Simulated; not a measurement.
## Calculated field gradients at the nuclei for VOF₃

The cell is a Materials Project structure (computed, not necessarily an observed phase), atoms as given.

```cif
data_VOF3
_symmetry_space_group_name_H-M 'P4_1'
_symmetry_Int_Tables_number 76
_cell_length_a 5.8308
_cell_length_b 5.8308
_cell_length_c 8.1759
_cell_angle_alpha 90.000
_cell_angle_beta 90.000
_cell_angle_gamma 90.000
loop_
_atom_site_label
_atom_site_type_symbol
_atom_site_symmetry_multiplicity
_atom_site_Wyckoff_symbol
_atom_site_fract_x
_atom_site_fract_y
_atom_site_fract_z
V V 4 a 0.0011 0.2740 0.0204
O O 4 a 0.0222 0.7692 0.7238
F9 F 4 a 0.0157 0.2194 0.7690
F10 F 4 a 0.2244 0.5342 0.4801
F11 F 4 a 0.2255 0.4729 0.0090
```

One atom of each set is listed.

All values are calculated (DFT, PBEsol, plane waves and PAW, scalar-relativistic, 420 eV cutoff, Γ-centred 4×4×3 k-points, Fermi–Dirac smearing 0.02 eV), not measured.

V_zz is the principal component of the electric field gradient with the largest magnitude, η = (V_xx − V_yy)/V_zz and C_Q = eQV_zz/h.

51V: I = 7/2, Q = -52.00 mb; ¹⁷O: I = 5/2, Q = -25.58 mb. Nuclear quadrupole moments: year-2017 set (Pyykkö).

| site | atoms | first shell | V_xx, V_yy, V_zz (10²¹ V/m²) | η | C_Q (MHz) |
| --- | --- | --- | --- | --- | --- |
| V | 4 | 2 O at 1.69–2.02 Å, 4 F at 1.75–2.08 Å | 0.68, 3.92, -4.60 | 0.70 | 5.79 |
| O | 4 | 2 V at 1.69–2.02 Å, angle 110° | 0.13, 1.30, -1.43 | 0.82 | 0.886 |
| F9 | 4 | 2 V at 1.98–2.08 Å, angle 97° | 0.47, 5.79, -6.26 | 0.85 | – |
| F10 | 4 | 1 V at 1.76 Å | -2.00, -5.64, 7.64 | 0.48 | – |
| F11 | 4 | 1 V at 1.75 Å | -2.15, -3.77, 5.92 | 0.27 | – |

At F10 and F11 V_zz points along its bond to V (within 12°) in each case.

F has no stable isotope with a ground-state quadrupole moment in the table, so no C_Q is given.

At this cell the PBEsol pressure is -7 GPa, so with PBEsol the cell would shrink if it were relaxed. The largest force is 1.3 eV/Å, so the atoms aren't at the calculated equilibrium and relaxing them would move these values.

Hardware: 1 thread of Arm Neoverse V1 (aarch64; 8 cores open to the job, memory cap 2.5 GiB, no GPU), a shared host with a load of 0.4 a core. Wall time 62 s, CPU time 62 s, peak memory 0.59 GiB.
